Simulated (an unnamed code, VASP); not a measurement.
This is a calculation of CsI for VASP 6.6.1.

File INCAR:

```
SYSTEM = CsI
PREC = Accurate
ENCUT = 520
EDIFF = 1E-7
ISMEAR = -1
SIGMA = 0.05
LREAL = .FALSE.
LASPH = .TRUE.
NELM = 100
ALGO = Normal
ISIF = 2
LWAVE = .FALSE.
LCHARG = .FALSE.
GGA = PE
NBANDS = 15
```

The input KPOINTS:

```
Automatic mesh
0
G
  6 6 6
  0 0 0
```

File POSCAR:

```
CsI
1.0
    4.6562658762      0.0000000000      0.0000000000
    0.0000000000      4.6562658762      0.0000000000
    0.0000000000      0.0000000000      4.6562658762
Cs I
1 1
Direct
    0.0000000000      0.0000000000      0.0000000000
    0.5000000000      0.5000000000      0.5000000000
```

Potentials or basis: VASP PAW PBE potentials, release 64 (Cs_sv, I).

The run is started by

```sh
$ cat potpaw_PBE.64/Cs_sv/POTCAR potpaw_PBE.64/I/POTCAR > POTCAR
$ mpirun -np 1 vasp_std > vasp.out
```

**Question.** Set up the same calculation for the unnamed code. Potentials there: unnamed-code NC.

**Answer.** As run (the cutoff follows the program's own potentials):

Contents of input.yaml:

```yaml
crystal:
  lattice:
    - [4.6562658762, 0.0, 0.0]
    - [0.0, 4.6562658762, 0.0]
    - [0.0, 0.0, 4.6562658762]
  atoms:
    - { symbol: Cs, position: [0.0, 0.0, 0.0] }
    - { symbol: I, position: [0.5, 0.5, 0.5] }
hamiltonian:
  xc: pbe
  pseudopotentials: { kind: nc }
kpoints:
  mp_grid: { grid: [6, 6, 6] }
scf:
  occupations: { method: fermi_dirac, width: 0.05 }
output:
  forces: true
  stress: true
  eigenvalues: true
```

Potentials or basis: unnamed-code NC.

The run is started by

```sh
$ dft run input.yaml --threads 2 --pin off --max-ram 5120MiB --backend cpu --events-out ev --progress --plain --runs-dir out
```

Both were run:

|  | VASP | unnamed code | unnamed code less VASP |
| --- | --- | --- | --- |
| gap on the k mesh at the Fermi level (eV) | 3.69 | 3.70 | +0.008 |
| least direct gap on the mesh (eV) | 3.79 | 3.80 | +0.005 |
| pressure (GPa) | 0.1 | 0.1 | -0.03 |

Caveats: spin-orbit coupling is left out, which moves the levels of the heavy elements. A k mesh can miss the band edges.

Time and hardware:

|  | VASP | unnamed code |
| --- | --- | --- |
| wall time | not given | 2.1 s |
| run on | 1 core | 2 threads |
| processor | Intel Xeon Platinum 8488C (Sapphire Rapids) | Arm Neoverse V2 |
| launch command | `mpirun -np 1 vasp_std > vasp.out` | `dft run input.yaml --threads 2 --pin off --max-ram 5120MiB --backend cpu --events-out ev --progress --plain --runs-dir out` |

Each run was timed once on a host shared with other jobs, which can slow it. A run may also have computed things that aren't shown. The unnamed code was a development build. These times show the scale of the cost.
